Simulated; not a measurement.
**SrN$_{2}$: levels along high-symmetry lines**

```
CELL_PARAMETERS angstrom
-1.90552 1.90552 3.14503
1.90552 -1.90552 3.14503
1.90552 1.90552 -3.14503
ATOMIC_POSITIONS crystal
Sr 0.00000 0.00000 0.00000
N 0.59929 0.59929 0.00000
N 0.40071 0.40071 0.00000
```

Atoms are numbered in the order listed.

The cell is the one relaxed in the Materials Project (mp-10564), not relaxed further here; entries there can be hypothetical.

The calculation used an electronic-structure code, DFT, PBE, all-electron LAPW, scalar-relativistic.

The runs use a Γ-centred 12×12×12 k mesh, Fermi–Dirac smearing of 0.08 eV, basis error target 1 meV/atom, no spin polarisation.

Points in fractions of the reciprocal vectors of this cell: Γ (0, 0, 0), X (0, 0, 0.5), P (0.25, 0.25, 0.25), N (0, 0.5, 0), M (0.5, 0.5, -0.5), S (0.342, 0.658, -0.342), S0 (-0.342, 0.342, 0.342). The path joins them by straight lines in the order Γ–X–P–N–Γ–M–S–S0–Γ; legs that retrace an earlier one aren't tabulated. Energies are in eV from the Fermi level.

Q: Metal or insulator at this level of theory?

A: No gap opens: metallic or semimetallic.

Q: Tabulate bands 18 to 24, counted from the lowest band of the run, along the path.

A: 
```json
{"k (1/Å)": "0.00", "point": "Γ", "band 18": "-7.52", "band 19": "-6.18", "band 20": "-6.18", "band 21": "-0.98", "band 22": "-0.98", "band 23": "2.18", "band 24": "2.44"}
{"k (1/Å)": "0.29", "point": "", "band 18": "-7.51", "band 19": "-6.49", "band 20": "-6.22", "band 21": "-1.28", "band 22": "-0.54", "band 23": "2.77", "band 24": "3.04"}
{"k (1/Å)": "0.58", "point": "", "band 18": "-7.46", "band 19": "-6.68", "band 20": "-6.26", "band 21": "-1.90", "band 22": "0.42", "band 23": "4.01", "band 24": "4.32"}
{"k (1/Å)": "0.87", "point": "", "band 18": "-7.05", "band 19": "-6.56", "band 20": "-6.26", "band 21": "-2.42", "band 22": "0.96", "band 23": "4.83", "band 24": "5.95"}
{"k (1/Å)": "1.17", "point": "X", "band 18": "-6.69", "band 19": "-6.52", "band 20": "-6.24", "band 21": "-2.61", "band 22": "0.98", "band 23": "5.07", "band 24": "6.59"}
{"k (1/Å)": "1.29", "point": "", "band 18": "-6.68", "band 19": "-6.40", "band 20": "-6.27", "band 21": "-2.49", "band 22": "0.82", "band 23": "5.08", "band 24": "6.13"}
{"k (1/Å)": "1.42", "point": "", "band 18": "-6.66", "band 19": "-6.36", "band 20": "-6.13", "band 21": "-2.13", "band 22": "0.36", "band 23": "5.12", "band 24": "5.91"}
{"k (1/Å)": "1.54", "point": "", "band 18": "-6.61", "band 19": "-6.45", "band 20": "-5.87", "band 21": "-1.60", "band 22": "-0.27", "band 23": "5.18", "band 24": "5.91"}
{"k (1/Å)": "1.67", "point": "P", "band 18": "-6.54", "band 19": "-6.54", "band 20": "-5.77", "band 21": "-0.95", "band 22": "-0.95", "band 23": "5.21", "band 24": "6.05"}
{"k (1/Å)": "1.87", "point": "", "band 18": "-6.66", "band 19": "-6.60", "band 20": "-5.77", "band 21": "-0.84", "band 22": "-0.79", "band 23": "5.40", "band 24": "5.62"}
{"k (1/Å)": "2.08", "point": "", "band 18": "-6.95", "band 19": "-6.74", "band 20": "-5.79", "band 21": "-0.55", "band 22": "-0.33", "band 23": "4.70", "band 24": "5.65"}
{"k (1/Å)": "2.28", "point": "", "band 18": "-7.25", "band 19": "-6.88", "band 20": "-5.80", "band 21": "-0.22", "band 22": "0.25", "band 23": "3.87", "band 24": "4.98"}
{"k (1/Å)": "2.49", "point": "N", "band 18": "-7.37", "band 19": "-6.94", "band 20": "-5.81", "band 21": "-0.07", "band 22": "0.57", "band 23": "3.50", "band 24": "4.72"}
{"k (1/Å)": "2.73", "point": "", "band 18": "-7.27", "band 19": "-6.84", "band 20": "-5.98", "band 21": "-0.30", "band 22": "0.27", "band 23": "3.60", "band 24": "4.55"}
{"k (1/Å)": "2.97", "point": "", "band 18": "-7.11", "band 19": "-6.58", "band 20": "-6.32", "band 21": "-0.68", "band 22": "-0.31", "band 23": "3.01", "band 24": "3.87"}
{"k (1/Å)": "3.21", "point": "", "band 18": "-7.32", "band 19": "-6.30", "band 20": "-6.29", "band 21": "-0.91", "band 22": "-0.80", "band 23": "2.39", "band 24": "2.84"}
{"k (1/Å)": "3.45", "point": "Γ", "band 18": "-7.52", "band 19": "-6.18", "band 20": "-6.18", "band 21": "-0.98", "band 22": "-0.98", "band 23": "2.18", "band 24": "2.44"}
{"k (1/Å)": "3.70", "point": "", "band 18": "-6.84", "band 19": "-6.23", "band 20": "-6.23", "band 21": "-0.64", "band 22": "-0.64", "band 23": "1.86", "band 24": "2.61"}
{"k (1/Å)": "3.95", "point": "", "band 18": "-6.33", "band 19": "-6.33", "band 20": "-5.95", "band 21": "0.19", "band 22": "0.19", "band 23": "1.26", "band 24": "3.03"}
{"k (1/Å)": "4.20", "point": "", "band 18": "-6.39", "band 19": "-6.39", "band 20": "-5.80", "band 21": "0.80", "band 22": "0.97", "band 23": "0.97", "band 24": "3.56"}
{"k (1/Å)": "4.45", "point": "M", "band 18": "-6.41", "band 19": "-6.41", "band 20": "-5.94", "band 21": "0.63", "band 22": "1.27", "band 23": "1.27", "band 24": "3.89"}
{"k (1/Å)": "4.58", "point": "", "band 18": "-6.48", "band 19": "-6.44", "band 20": "-5.96", "band 21": "0.76", "band 22": "1.20", "band 23": "1.25", "band 24": "4.04"}
{"k (1/Å)": "4.71", "point": "", "band 18": "-6.66", "band 19": "-6.54", "band 20": "-6.00", "band 21": "1.00", "band 22": "1.15", "band 23": "1.19", "band 24": "4.49"}
{"k (1/Å)": "4.84", "point": "", "band 18": "-6.91", "band 19": "-6.66", "band 20": "-6.06", "band 21": "0.71", "band 22": "1.09", "band 23": "1.74", "band 24": "5.10"}
{"k (1/Å)": "4.97", "point": "S", "band 18": "-7.16", "band 19": "-6.79", "band 20": "-6.15", "band 21": "0.35", "band 22": "0.92", "band 23": "2.49", "band 24": "4.90"}
{"k (1/Å)": "5.27", "point": "", "band 18": "-7.33", "band 19": "-6.90", "band 20": "-6.01", "band 21": "0.00", "band 22": "0.67", "band 23": "3.38", "band 24": "4.57"}
{"k (1/Å)": "5.56", "point": "", "band 18": "-7.37", "band 19": "-6.94", "band 20": "-5.81", "band 21": "-0.07", "band 22": "0.57", "band 23": "3.50", "band 24": "4.72"}
{"k (1/Å)": "5.85", "point": "", "band 18": "-7.33", "band 19": "-6.90", "band 20": "-6.01", "band 21": "0.00", "band 22": "0.67", "band 23": "3.38", "band 24": "4.57"}
{"k (1/Å)": "6.14", "point": "S0", "band 18": "-7.16", "band 19": "-6.79", "band 20": "-6.15", "band 21": "0.35", "band 22": "0.92", "band 23": "2.49", "band 24": "4.90"}
{"k (1/Å)": "6.42", "point": "", "band 18": "-7.52", "band 19": "-6.92", "band 20": "-6.38", "band 21": "-0.42", "band 22": "0.34", "band 23": "3.96", "band 24": "4.98"}
{"k (1/Å)": "6.71", "point": "", "band 18": "-7.55", "band 19": "-6.74", "band 20": "-6.52", "band 21": "-0.90", "band 22": "-0.32", "band 23": "3.86", "band 24": "4.76"}
{"k (1/Å)": "6.99", "point": "", "band 18": "-7.51", "band 19": "-6.37", "band 20": "-6.36", "band 21": "-1.01", "band 22": "-0.81", "band 23": "2.72", "band 24": "3.10"}
{"k (1/Å)": "7.27", "point": "Γ", "band 18": "-7.52", "band 19": "-6.18", "band 20": "-6.18", "band 21": "-0.98", "band 22": "-0.98", "band 23": "2.18", "band 24": "2.44"}
```

Cost: the run behind this (3 atoms in its input) took 3.9 min of wall time on one thread (processor not recorded). The program was a development build.
